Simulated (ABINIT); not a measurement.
Runs of ABINIT 10.8.3 (patched build) on Bi2Te2Se. It takes space group R-3m (No. 166, trigonal). Conventional cell: a = 4.322 Å, b = 4.322 Å, c = 31.757 Å, α = 90.00°, β = 90.00°, γ = 120.00°. Around Bi (site symmetry 3m) lie 3 Te at 3.05 Å and 3 Se at 3.11 Å. Te (site symmetry 3m) has 3 Bi at 3.05 Å as nearest neighbours. Se (site symmetry -3m) is surrounded by 6 Bi at 3.11 Å. The cell is a database's computed one.

```tsv
level	potentials or basis	k mesh	cutoff (eV)	fine-grid cutoff	mesh quality	gap on the mesh (eV)	largest force (eV/Å)
LDA	JTH PAW LDA v2.0	6 × 6 × 6	408	816.342 eV	not flagged	0.37	(b)
PBEsol	JTH PAW PBE v2.0	3 × 3 × 3	408	816.342 eV	coarse	(a)	0.17
r2SCAN	JTH PAW PBE v2.0	3 × 3 × 3	490	979.61 eV	coarse	0.73	0.19
LDA	JTH PAW LDA v2.0	3 × 3 × 3	408	816.342 eV	coarse	0.38	(c)
LDA	JTH PAW LDA v2.0	4 × 4 × 4	408	816.342 eV	coarse	0.37	0.18
```

Alike in all rows: task single point; no spin polarisation; cell as given; smearing fermi-dirac 0.05 eV.

**Question.** Fill in the values left out.

**Answer.** (a) 0.42; (b) 0.13; (c) 0.28.

Caveats: some runs use coarse meshes; spin-orbit coupling is left out, which as a rule narrows the gap of such compounds by several tenths of an eV; an odd mesh through Γ misses points on the zone boundary, where band edges often lie (some runs); the PAW data sets were made with another functional, which shifts forces and pressure a little (some runs).

A k mesh can miss the band edges, and the runs leave out spin-orbit coupling on Bi, Se, Te.

Runs at the PBE level aren't shown here.

Wall times with 5 atoms in the input: PBEsol single point, 1.9 min; LDA single point (3 runs), 84 s to 7.6 min each; r2SCAN single point, 8.7 min. They ran on one thread of Arm Neoverse V2. Launch command: `abinit run.abi > log 2>&1`. The times give a sense of scale, and aren't a controlled comparison. The hosts were shared with other jobs.
